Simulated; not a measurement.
ZnSnAs2:

```
Sn As Zn
1.0
    -2.92550    2.92550    5.85100
     2.92550   -2.92550    5.85100
     2.92550    2.92550   -5.85100
Sn As Zn
2 4 2
Cartesian
  2.9255 0.0000 2.9255
  0.0000 0.0000 5.8510
  4.3883 1.3867 -1.4628
  1.5388 1.4627 7.3137
  -1.4627 1.5388 4.3882
  1.3867 1.4627 1.4627
  0.0000 2.9255 2.9255
  0.0000 0.0000 0.0000
```

Base run:

```yaml
Program: an electronic-structure code
Functional: r2SCAN
Potentials_or_basis: all-electron LAPW, scalar-relativistic
Cutoff: 280 eV (chosen from the basis error)
Basis_error_allowed: 0.002 eV/atom
k_mesh: 7 × 7 × 7
Occupations: fermi-dirac, width 0.05 eV
Spin: no spin polarisation
```

Its results: pressure 1.2 GPa; largest force 0.600 eV/Å.

The run is repeated on the same cell with these changes: functional from r2SCAN to PBE. What comes out?

Pressure 3.4 GPa; largest force 0.687 eV/Å.

Wall-clock times with 8 atoms in the input: r2SCAN band structure, 2.9 min; PBE band structure, 3.1 min. They ran on 4 threads of Arm Neoverse V2. Each time covers all that its run computed. The hosts were shared, and the program was a development build.
